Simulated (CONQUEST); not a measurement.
**SnTe under changes of volume**

One of the cells (31.281 Å³/atom); the others are scaled copies at fixed shape and fractional positions:

```xyz
4
Lattice="4.4560 0.0000 0.0000 0.0000 4.4560 0.0000 0.0000 0.0000 6.3017" Properties=species:S:1:pos:R:3 pbc="T T T"
Te    0.0000    0.0000    3.1509
Te    2.2280    2.2280    0.0000
Sn    0.0000    0.0000    0.0000
Sn    2.2280    2.2280    3.1509
```

| Quantity | Value |
| --- | --- |
| Program | CONQUEST 1.3 |
| Functional | PBE |
| Potentials or basis | PseudoDojo NC PBE, DZ, grid of 48 × 48 × 60 points |
| k mesh | 6 × 6 × 4 |
| Occupations | fermi-dirac, width 0.05 eV |
| Spin | no spin polarisation |

| volume (Å³/atom) | energy over the lowest point (meV/atom) | pressure (GPa) |
| --- | --- | --- |
| 29.404 | 115.92 | 8.9 |
| 30.030 | 84.49 | 7.3 |
| 30.656 | 58.31 | 6.1 |
| 31.281 | 37.23 | 4.6 |
| 31.907 | 21.33 | 3.6 |
| 32.532 | ? | ? |
| 33.158 | 0.00 | 1.7 |

Q: What does the run at 32.532 Å³/atom give?

A: Energy over the lowest point 8.78 meV/atom; pressure 2.8 GPa.

Worked out: A Birch-Murnaghan fit of order 3 (a polynomial in V^(-2/3)) to the other rows has no minimum within the range. It gives 8.79 meV/atom at 32.532 Å³/atom, against the run's 8.78, and -dE/dV = 2.7 GPa, against 2.8.

Energies are extrapolated to zero smearing.

Caveats: the atomic basis is small; the basis of atomic orbitals isn't converged, which shifts pressures, moduli and gaps; the run breaks the cell's symmetry a little.

Time and hardware: 7 timed runs behind this (PBE equation of state) took 20 to 22 s of wall time each (median 21 s), on one thread of AMD EPYC 9R45 (Zen 5). Launch command: `Conquest`. The hosts were shared with other jobs, which can slow a run.
